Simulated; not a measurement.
Input file:

```yaml
crystal:
  lattice:
    - [2.8453973114, 0.0, 0.0]
    - [0.0, 2.8453973114, 0.0]
    - [0.0, 0.0, 3.0240366596]
  atoms:
    - { symbol: Al, position: [0.0, 0.0, -0.0335872251] }
    - { symbol: Rh, position: [0.5, 0.5, 0.5335872251] }
basis:
  ecutwfc: 420
kpoints:
  mp_grid: { grid: [14, 14, 12] }
hamiltonian:
  xc: pbe
scf:
  occupations: { method: gaussian, width: 0.1 }
output:
  forces: true
  stress: true
  eigenvalues: true
```

It can be run as
```bash
dft run input.yaml --threads 1 --pin off --backend cpu --events-out ev --progress --plain --runs-dir out  # memory cap (--max-ram) not shown
```

These are results of DFT PBE, scalar-relativistic, plane waves, PAW, not measurements.

From the run's log, abridged:

```
Pseudopotentials: kind: paw
Pseudopotential: Al, paw, valence charge 3, recommended cutoff 420 eV (normal)
Pseudopotential: Rh, paw, valence charge 17, recommended cutoff 420 eV (normal)
Functional definition: PBE
Crystal: 2 atoms, lattice volume = 24.483 Å³
Basis set: ecut = 420 eV, 471 PW (Γ), exchange–correlation on 40×40×48 points (8 copies of the dense FFT grid, shifted against one another)
Bands: 14, of which v1, the nominal top of the filled ones, is band 10 counted from 1 (9 counted from 0)
Symmetry: 8 space group operations
Space group: P4mm (ITA 99), of the structure as read, at distance tolerance 2.9e-5 Å
k-points: 252 of 2352 (time reversal used)
Initial density: superposition of atomic densities (neutral atoms: chi_scale 0, normalization atom), corrected by the library's trained network
Initial wavefunctions: pseudopotential atomic-orbital guess
Functional: x = pbe(κ = 0.804, μ = 0.21951497), c = pbe(β = 0.06672455)
SCF iter   1: F=—  HF=-6942.142532 eV  |F-HF|=—  |Δ(HF+E_count)|=         —  Δρ=3.36e-3  dr2=6.32e-4  ethr=1.77e-3  ⟨swp⟩=4.9  Hψ=17402  notcnv=0
SCF iter   2: F=—  HF=-6942.142999 eV  |F-HF|=—  |Δ(HF+E_count)|=   4.67e-4  Δρ=1.73e-3  dr2=1.86e-4  ethr=3.16e-6  ⟨swp⟩=2.0  Hψ=7037  notcnv=0
SCF iter   3: F=—  HF=-6942.143012 eV  |F-HF|=—  |Δ(HF+E_count)|=   1.37e-5  Δρ=2.73e-4  dr2=1.63e-5  ethr=9.32e-7  ⟨swp⟩=2.6  Hψ=5684  notcnv=0
SCF iter   4: F=—  HF=-6942.143067 eV  |F-HF|=—  |Δ(HF+E_count)|=   5.51e-5  Δρ=7.04e-5  dr2=8.55e-7  ethr=8.16e-8  ⟨swp⟩=2.0  Hψ=5040  notcnv=0
SCF iter   5: F=-6942.143067 eV  HF=-6942.143067 eV  |F-HF|=3.54e-8  |Δ(HF+E_count)|=   8.39e-8  Δρ=2.19e-5  dr2=7.00e-8  ethr=4.28e-9  ⟨swp⟩=2.0  Hψ=5174  notcnv=0
SCF iter   6: F=-6942.143067 eV  HF=-6942.143067 eV  |F-HF|=3.22e-9  |Δ(HF+E_count)|=   1.09e-8  Δρ=5.48e-6  dr2=4.98e-9  ethr=3.50e-10  ⟨swp⟩=2.3  Hψ=12675  notcnv=0
SCF 1 converged in 6 iterations: F = -6942.143067 eV  dr2 = 4.98e-9
SCF converged after 6 iterations
Free energy (F): -6942.143067 eV
Harris-Foulkes:  -6942.143067 eV  (|F-HF|=3.22e-9)
Internal energy: -6942.140169 eV  (E = F + TS)
E sigma→0 (E₀):  -6942.141618 eV
Entropy (-TS):   -0.002899 eV (-1.449 meV/atom)
Fermi energy:    18.629776 eV
--- Per-component energies (eV) ---
  E_band       = -118.113201
  E_kinetic    = 608.132493
  E_local      = -2097.678154  (includes V_loc(G=0)·N_el)
  E_nonlocal   = 365.785762
  E_hartree    = 798.044584
  E_xc         = -266.115109
  E_vxc        = -313.483835  (∫ρ·V_xc dr)
  E_paw        = -4055.831762  (= ΣΔE_a)
  E_vpaw       = -276.959811  (= ΣTr[D̂ρ^β])
  E_aug_tail   = 0.000873  (compensation charges beyond the density's cutoff)
  E_ewald      = -2294.478856
  E_smearing   = -0.002899  (= −TS)
--- Forces (eV/Å), atoms counted from 1 ---
  atom   1  Al     0.00000000     0.00000000     1.90490067
  atom   2  Rh     0.00000000     0.00000000    -1.90499510
--- Stress (GPa, compression-positive) ---
       33.289463       0.000000       0.000000
        0.000000      33.289463       0.000000
        0.000000       0.000000      20.445709
  P = ⅓ Tr σ = 29.0082 GPa (290.082 kbar)
--- Band table (eV; the first three rows and the last of 252) ---
  k-point 0: bands = ["-60.2981", "-28.2025", "-28.1479", "-28.1479", "7.3435", "13.1431", "13.1689", "16.7648", "16.7648", "17.0725", "22.9119", "24.8025", "24.8025", "28.5037"]
  k-point 1: bands = ["-60.2975", "-28.2114", "-28.1472", "-28.1472", "7.4731", "13.1795", "13.1962", "16.6569", "16.6569", "17.0832", "22.3102", "25.0255", "25.0255", "28.3180"]
  k-point 2: bands = ["-60.2959", "-28.2357", "-28.1455", "-28.1455", "7.8543", "13.2401", "13.2814", "16.3823", "16.3823", "17.1127", "21.0800", "25.6429", "25.6429", "27.6405"]
  k-point 251: bands = ["-60.2515", "-28.3483", "-28.3483", "-28.2797", "12.1496", "12.3455", "12.3455", "18.0762", "18.5047", "20.8572", "21.4985", "21.7177", "21.7177", "25.7284"]
```

The calculation finished and met its thresholds.

Timing: the PBE single point behind this (2 atoms in its input) took 6.9 s of wall time on one thread (processor not recorded). The program was a development build.
